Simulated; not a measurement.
**ScS: single point with PBE**

ScS:

```
CELL_PARAMETERS angstrom
0.00000 2.58300 2.58300
2.58300 0.00000 2.58300
2.58300 2.58300 0.00000
ATOMIC_POSITIONS crystal
Sc 0.50000 0.50000 0.50000
S 0.00000 0.00000 0.00000
```

```
Program             : unnamed code
Task                : single point
Functional          : PBE
Potentials or basis : all-electron LAPW, scalar-relativistic
Cutoff              : 221 eV (chosen from the basis error)
Basis error allowed : 0.001 eV/atom
k mesh              : 9 × 9 × 9
Occupations         : gaussian, width 0.026 eV
Spin                : no spin polarisation
```

```json
{
 "Pressure": "3.1 GPa",
 "Band gap on the k mesh": "none (metal or under the smearing width)"
}
```

Levels at points of the mesh, in eV from the Fermi level:
```csv
k point,band 9,band 10,band 11,band 12,band 13,band 14,band 15,band 16,band 17
"(0.00, 0.00, 0.00)",-15.63,-3.02,-3.02,-3.02,-0.33,-0.33,-0.33,0.17,0.17
```

Run time: 5.9 s on 1 thread of Arm Neoverse V1, on a shared host, peak memory 0.26 GiB.
